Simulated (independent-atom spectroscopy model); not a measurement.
# Ion backscattering of ZrGe₂

Material: ZrGe₂, density 7.358 g/cm³ (from a cell in the Crystallography Open Database). Simulated ion backscattering from a thin film (Rutherford cross sections with L'Ecuyer screening, mean atomic weights, no energy loss or resonances); ideal resolution, and atoms about as light as the ion give no peak.

Input settings:

```yaml
task: "rbs"
elements: ["Zr", "Ge"]
counts: [1, 2]
density: 7.358   # g/cm^3
ion: "He"
ion_energy: 1.5   # MeV
scattering_angle: 160   # deg
```

Conditions: 1.5 MeV ⁴He ions, scattering angle 160°.

| energy (keV) | assignment | relative intensity | kinematic factor | cross section (b/sr) |
| --- | --- | --- | --- | --- |
| 1211 | Ge | 100.0 | 0.8073 | 2.48 |
| 1265 | Zr | 78.1 | 0.8434 | 3.87 |

Q: How do the shares of the listed intensity compare with the atomic fractions?

A: Ge: 56.1 % of the intensity, 66.7 % of the atoms; Zr: 43.9 % of the intensity, 33.3 % of the atoms. The Rutherford cross section grows roughly as Z².
